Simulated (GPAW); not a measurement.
Runs of GPAW 26.7.0 on TiTe2. It takes space group P-3m1 (No. 164, trigonal). Conventional cell: a = 3.777 Å, b = 3.777 Å, c = 6.498 Å, α = 90.00°, β = 90.00°, γ = 120.00°. Te (site symmetry 3m) is surrounded by 3 Ti at 2.77 Å. Around Ti (site symmetry -3m) lie 6 Te at 2.77 Å. 

| task | level | potentials or basis | cell | k mesh | cutoff (eV) | maxiter | optimizer | fmax | max steps | convergence | gap on the mesh (eV) | pressure (GPa) | relaxed volume (Å³/atom) | largest force (eV/Å) |
| --- | --- | --- | --- | --- | --- | --- | --- | --- | --- | --- | --- | --- | --- | --- |
| relaxation of cell and atoms | PBEsol+D4 | PAW data sets generated in the run's folder for this functional, pw | relaxed | 7 × 7 × 4 | 600 | 150 | BFGS | 0.02 eV/Å | 60 | density=1e-05 forces=0.0001 | none | -0.1 | 24.34 | 0.01 |
| relaxation of cell and atoms | PBEsol+D3(BJ) | PAW data sets generated in the run's folder for this functional, pw | relaxed | 7 × 7 × 4 | 600 | 150 | BFGS | 0.02 eV/Å | 60 | density=1e-05 forces=0.0001 | none | 0.0 | 23.33 | 0.01 |
| relaxation of cell and atoms | PBEsol+D3 | PAW data sets generated in the run's folder for this functional, pw | relaxed | 7 × 7 × 4 | 600 | 150 | BFGS | 0.02 eV/Å | 60 | density=1e-05 forces=0.0001 | none | 0.0 | 24.41 | - |
| relaxation of cell and atoms | BLYP+D3(BJ) | PAW data sets generated in the run's folder for this functional, pw | relaxed to -2 GPa | 6 × 6 × 3 | 600 | 150 | FIRE | 0.01 eV/Å | 40 | - | none | -2.0 | - | - |
| single point | PBE | GPAW PAW data sets (gpaw-data 1.2.1), pw | as given | 7 × 7 × 4 | 500 | 120 | - | - | - | default | none | (a) | - | 0.01 |

Alike in all rows: no spin polarisation; smearing fermi-dirac 0.05 eV.

Problem. Estimate the missing entries.

Solution. (a) 0.6.

Caveats: the real-space grid changes only in steps as the cell moves (some runs); the cutoff is short for stress and forces, so pressures can be off by a GPa or more (some runs); this functional lacks dispersion, which binds the layers, so the pressure and a relaxed spacing across them are unreliable (some runs).

A k mesh can miss the band edges, and the runs leave out spin-orbit coupling on Te.

A gap of «none» marks a metal or a gap under the smearing width.

Wall time of the runs with 3 atoms in the input: PBE single point, 24 s; BLYP+D3(BJ) cell relaxation, 3.3 min; PBEsol+D3 cell relaxation, 4.1 min; PBEsol+D3(BJ) cell relaxation, 5.3 min; PBEsol+D4 cell relaxation, 6.2 min. They ran on one thread of various Arm Neoverse and Intel Xeon processors. The times give a sense of scale, and aren't a controlled comparison. The hosts were shared with other jobs, which can slow a run.
